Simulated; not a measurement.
**ZrO₂ (I4_1/amd), a film clamped to a substrate**

Theory: DFT r2SCAN, scalar-relativistic, plane waves, PAW. Settings: plane waves to 500 eV, k-mesh 8×8×8 (Γ-centred), Gaussian smearing 0.05 eV. No spin polarisation. Energies are free energies at this smearing, counted from the undisturbed cell; pressure is positive in compression.

Zero of the scan (relaxed at this level; this form isn't the usual structure):

```
CELL_PARAMETERS angstrom
-2.00669 2.00669 5.34798
2.00669 -2.00669 5.34798
2.00669 2.00669 -5.34798
ATOMIC_POSITIONS crystal
Zr 0.00000 0.00000 0.00000
Zr 0.75000 0.25000 0.50000
O 0.79864 0.79864 0.00000
O 0.20136 0.20136 0.00000
O 0.95136 0.45136 0.50000
O 0.54864 0.04864 0.50000
```

The cell (6 atoms, V0 = 86.14 Å³) is strained by p along both x and y and by q along z, fractional coordinates fixed. τp = (1/V0) ∂E/∂p = (σxx + σyy)(1 + p)(1 + q) and τq = (1/V0) ∂E/∂q = σzz(1 + p)², with tension positive.

```csv
p,q,ΔE (meV/atom),τp (GPa),τq (GPa)
0.000,0.000,0.00,-0.05,-0.02
-0.025,0.000,27.42,-25.42,-6.52
0.025,0.000,23.15,19.89,5.99
0.000,-0.025,11.14,-6.45,-10.39
0.000,0.025,9.16,6.03,7.82
```

Task: Get the second derivatives of the energy density.

Result: Central differences give A = ∂τp/∂p = 906 GPa (C11 + C22 + 2 C12), C = ∂τq/∂q = 364 GPa (C33) and the cross term B = ∂τq/∂p = 250 GPa (C13 + C23); ∂τp/∂q = 250 GPa must equal B, and any difference shows higher-order terms. The ions are clamped.

Task: A film of this crystal grows with z along the normal on a substrate that imposes p. How does its thickness respond, and what does the misfit cost?

Result: Count p and q from the stress-free cell. A free surface needs τq = 0, so q = −(B/C) p = -0.69 p. The energy density left is (A − B²/C) p²/2 = M p², with the biaxial modulus M = 367 GPa; a misfit of 1 % costs 3.29 meV/atom, against 4.06 meV/atom if the thickness were held.

At p = 0.050 the energies along q are 80.2 (q = -0.050), 70.3 (q = -0.025), 85.8 (q = 0.000), 120.2 (q = 0.025), 168.6 (q = 0.050) meV/atom.

Task: Does the linear rule hold at this misfit?

Result: A parabola through the lowest point and its neighbours has its minimum at q = -0.028, 70.1 meV/atom. With the stress left in the starting cell, τp0 and τq0, linear elasticity gives q = −(τq0 + Bp)/C = -0.034 and E = V0(τp0 p + τq0 q + Ap²/2 + Bpq + Cq²/2)/N = 82.1 meV/atom. The energies differ by more than a tenth, so the quadratic law fails here: the gap holds the anharmonic part, with some error from the wide steps. Cubic terms also shift the vertex of so wide a parabola.

Forces appear on the atoms along this scan, and letting them relax would lower the energy and soften the response.

Timing: 25 of the runs behind this (r2SCAN single point; inputs of 6 atoms) needed 7.9 to 29 s of wall time each (median 8.7 s), on 1 to 2 threads of AMD EPYC 7R43 (Zen 3) or Arm Neoverse V2. Launch command of the longest: `dft run input.yaml --threads 1 --pin off --max-ram 2560MiB --backend cpu --events-out ev --progress --plain --runs-dir out`. The hosts were shared, so the times are rough. The program was a development build.
